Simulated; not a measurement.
SrGaGeH: energy along a strain

SrGaGeH, P3m1, a = 4.222 Å, c = 4.969 Å (as given, not relaxed at this level: 1.4 GPa, forces to 0.18 eV/Å). The structure is a COD entry; whether it is the stable form wasn't checked. The program: PBE, PAW, 420 eV, Γ-centred 9×9×8 mesh on 4 atoms, Gaussian smearing 0.05 eV; no spin polarisation. Cell vectors (Å): 4.222 0.000 0.000; -2.111 3.656 0.000; 0.000 0.000 4.969. The cell is strained by x per cent times the pattern (0 0 1 0 0 0) in the order xx yy zz yz xz xy (engineering shears), with fractional coordinates held. y is the free energy over the start, V0 = 19.178 Å³/atom. Points with a strain past 8.5 % were computed too (2) and aren't used here.

| x (%) | y (meV/atom) |
| --- | --- |
| -7.50 | 46.86 |
| -5.00 | 22.65 |
| 0.00 | 0.00 |
| 2.50 | -1.03 |
| 5.00 | ? |
| 7.50 | 12.41 |

Question: Fit y = c1 x + c2 x² + c3 x³ to the other rows, get the stiffness along the pattern, and predict the missing energy.

Answer: Least squares on the rows shown. y = −1.6101 x + 0.52641 x² − 0.012180 x³. The clamped-ion stiffness p·C·p = 2 × 5.264 eV × 160.2 / 19.178 Å³ = 88 GPa, which is C33 in these axes (second derivative at the start, which stands under stress). At x = 5.00 the fit asked for gives 3.59 meV/atom. The run gave 3.39 meV/atom, so the fit is 0.20 meV/atom too high, 0.42 % of the span of the series, against an rms of 0.07 meV/atom on the fitted rows. With a term in x⁴ added, a fit to the same known rows (none to spare) predicts 3.38 meV/atom, so most of the miss is curvature that the known rows already hold.

Timing: 7 of the runs behind this (PBE single point; inputs of 4 atoms) took 9.8 to 13 s of wall time each (median 12 s), on one thread (processor not recorded). Launch command: `dft run input.yaml --threads 1 --pin off --max-ram 1228MiB --backend cpu --events-out ev --progress --plain --runs-dir out`. The program was a development build.
